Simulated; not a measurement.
# Zn2SeS: what symmetry allows forces and stress to be

```yaml
crystal:
  lattice:
    - [3.96855, 0.00000, 0.00000]
    - [0.00000, 3.96855, 0.00000]
    - [0.00000, 0.00000, 5.77149]
  atoms:
    - { symbol: Zn, position: [0.50000, 0.00000, 0.73745] }
    - { symbol: Zn, position: [0.00000, 0.50000, 0.26255] }
    - { symbol: Se, position: [0.00000, 0.00000, 0.50000] }
    - { symbol: S, position: [0.50000, 0.50000, 0.00000] }
```

The calculation used DFT PBE, scalar-relativistic, plane waves, PAW.

Settings: cutoff 420 eV, Γ-centred mesh 8×8×6 on the computed 4-atom cell, Gaussian smearing of 0.02 eV; no spin polarisation.

This distorted cell has space group P-4m2, with 8 operations.

Q: Without a calculation: in which directions can each atom feel a force?

A: A force must be left unchanged by every operation that keeps its atom in place, so it lies in the space that those operations leave fixed. Atoms that the group maps onto each other feel forces of one size.
```csv
atom,site symmetry,operations at the site,equivalent to atom,allowed force (Cartesian)
Zn1,2mm.,4,1,"along (0.00, 0.00, 1.00)"
Zn2,2mm.,4,1,"along (0.00, 0.00, 1.00)"
Se3,-4m2,8,3,none
S4,-4m2,8,4,none
```

That leaves 1 independent force component of 12. A relaxation in this cell that keeps the symmetry moves the atoms in these directions alone.

Q: And the stress tensor?

A: It must be invariant under the point group, which leaves 2 independent components: yz, xz, xy vanish; xx = yy.

Q: Do the computed values obey this?

A: Yes. Forces (eV/Å):
```
Zn1  0.000  0.000  1.267
Zn2  0.000  0.000 -1.267
Se3  0.000  0.000  0.000
S4   0.000  0.000  0.000
```

Stress (GPa, compression positive, xx yy zz yz xz xy): -1.03 -1.03 -2.84 0.00 0.00 0.00. The program imposes the same operations on density, forces and stress, so this confirms the analysis and is no independent test of the calculation.

Cost: the PBE single point behind this (4 atoms in its input) took 14 s of wall time on one thread (processor not recorded). The command was `dft run input.yaml --threads 1 --pin off --max-ram 1331MiB --backend cpu --events-out ev --progress --plain --runs-dir out`. The program was a development build.
